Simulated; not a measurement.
Theory: DFT r2SCAN, scalar-relativistic, plane waves, PAW.

Structure of YRh:

```
CELL_PARAMETERS angstrom
3.41661 0.00000 0.00000
0.00000 3.41661 0.00000
0.00000 0.00000 3.41661
ATOMIC_POSITIONS crystal
Y 0.50000 0.50000 0.50000
Rh 0.00000 0.00000 0.00000
```

Plane waves to 500 eV, a k mesh through Γ of 12×12×12 on the computed 2-atom cell and Gaussian smearing (0.10 eV); no spin polarisation.

Levels along Γ–X–M–Γ–R–X | R–M, in eV from the Fermi level, sorted by energy at each point. Points in fractions of the primitive reciprocal vectors: Γ (0.000 0.000 0.000), X (0.000 0.500 0.000), M (0.500 0.500 0.000), R (0.500 0.500 0.500).
```
point k (1/Å, with 2π) band 12  band 13  band 14  band 15  band 16  band 17  band 18
    Γ             0.000    -1.82    -1.82    -1.82     2.44     2.44     6.15     6.15
    -             0.131    -1.83    -1.83    -1.80     2.36     2.47     5.69     5.69
    -             0.263    -1.86    -1.86    -1.76     2.13     2.51     4.87     4.87
    -             0.394    -1.90    -1.90    -1.70     1.79     2.44     4.09     4.09
    -             0.525    -1.94    -1.94    -1.63     1.39     2.08     3.43     3.43
    -             0.657    -1.97    -1.97    -1.56     1.00     1.43     2.93     2.93
    -             0.788    -1.99    -1.99    -1.51     0.71     0.74     2.62     2.62
    X             0.919    -2.00    -2.00    -1.50     0.42     0.60     2.51     2.51
    -             1.051    -2.04    -1.77    -1.59     0.36     0.75     2.59     2.67
    -             1.182    -2.16    -1.83    -1.30     0.23     1.15     2.75     3.10
    -             1.314    -2.33    -2.12    -0.68     0.11     1.71     2.85     3.69
    -             1.445    -2.39    -1.90     0.04     0.05     2.31     2.75     4.34
    -             1.576    -2.61    -1.33     0.05     0.80     2.44     2.83     4.95
    -             1.708    -2.75    -0.86     0.16     1.46     2.00     3.07     5.40
    M             1.839    -2.79    -0.69     0.29     1.75     1.75     3.10     5.57
    -             2.025    -2.67    -0.98    -0.08     1.57     1.94     3.06     5.22
    -             2.211    -2.36    -1.64    -0.98     1.45     2.24     2.75     4.49
    -             2.396    -2.37    -1.96    -1.80     1.63     2.39     2.42     3.87
    -             2.582    -2.21    -2.00    -1.70     1.98     2.46     2.61     3.76
    -             2.768    -2.01    -1.92    -1.67     2.14     2.45     3.81     4.32
    -             2.954    -1.87    -1.84    -1.77     2.34     2.44     5.27     5.36
    Γ             3.139    -1.82    -1.82    -1.82     2.44     2.44     6.15     6.15
    -             3.367    -1.88    -1.88    -1.73     2.38     2.38     4.78     5.62
    -             3.594    -2.07    -2.07    -1.70     2.33     2.33     3.32     4.63
    -             3.822    -2.33    -2.33    -2.15     2.37     2.37     3.29     3.79
    -             4.050    -2.57    -2.37    -2.37     1.84     1.84     3.98     3.98
    -             4.277    -1.92    -1.92    -1.79     0.88     0.88     5.05     5.05
    -             4.505    -1.47    -1.47    -1.21    -0.04    -0.04     5.94     6.33
    R             4.732    -1.06    -1.06    -1.06    -0.64    -0.64     5.22     7.08
    -             4.918    -1.53    -1.38    -0.84    -0.43    -0.09     5.71     6.35
    -             5.104    -2.05    -1.81    -0.46    -0.22     0.66     5.09     6.00
    -             5.289    -2.46    -2.09    -0.27    -0.07     1.36     3.82     5.39
    -             5.475    -2.48    -2.17    -0.48     0.06     1.92     2.64     5.23
    -             5.661    -2.30    -2.00    -1.01     0.18     1.63     2.29     4.12
    -             5.847    -2.10    -1.67    -1.61     0.32     0.89     2.47     3.01
    X             6.032    -2.00    -2.00    -1.50     0.42     0.60     2.51     2.51
    R             6.032    -1.06    -1.06    -1.06    -0.64    -0.64     5.22     7.08
    -             6.164    -1.55    -0.94    -0.94    -0.64    -0.29     5.47     6.55
    -             6.295    -2.25    -0.65    -0.61    -0.61     0.03     5.60     6.18
    -             6.426    -2.77    -0.66    -0.13    -0.13     0.20     4.70     7.00
    -             6.558    -2.79    -0.67     0.27     0.44     0.44     3.98     6.96
    -             6.689    -2.80    -0.68     0.29     1.03     1.03     3.48     6.42
    -             6.821    -2.80    -0.69     0.29     1.54     1.54     3.19     5.82
    M             6.952    -2.79    -0.69     0.29     1.75     1.75     3.10     5.57
```

Cost: the r2SCAN single point behind this (2 atoms in its input) needed 29 s of wall time on one thread (processor not recorded). The command was `dft run input.yaml --threads 1 --pin off --max-ram 2560MiB --backend cpu --events-out ev --progress --plain --runs-dir out`. The program was a development build.
